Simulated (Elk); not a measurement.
Crystal: ZnSe (Stilleite).

```
Se Zn
1.0
     0.00000    2.83380    2.83380
     2.83380    0.00000    2.83380
     2.83380    2.83380    0.00000
Se Zn
1 1
Direct
  0.75000 0.75000 0.75000
  0.00000 0.00000 0.00000
```

Base run:

* Program: Elk 11.2.3 (patched build)
* Functional: PBE
* Potentials or basis: APW+lo converged
* rgkmax: 10
* k mesh: 8 × 8 × 8
* Occupations: fermi-dirac, width 0.05 eV
* Spin: no spin polarisation

Its results: band gap on the k mesh 1.29 eV, direct.

Q: The run is repeated on the same cell with these changes: functional from PBE to PBEsol; muffin-tin radii from Zn 2.17, Se 2.17 bohr to Se 2.17, Zn 2.17 bohr. What comes out?

A: Band gap on the k mesh 1.17 eV, direct.

A k mesh can miss the band edges.

Not every run made on this cell is shown here.

Time and hardware: of two timed runs behind this (inputs of 2 atoms), the shorter took 96 s of wall time and the longer 3.7 min, on 4 threads of Arm Neoverse V2 or Intel Xeon at 2.5 GHz (Skylake/Cascade Lake). The hosts were shared, so the times are rough.
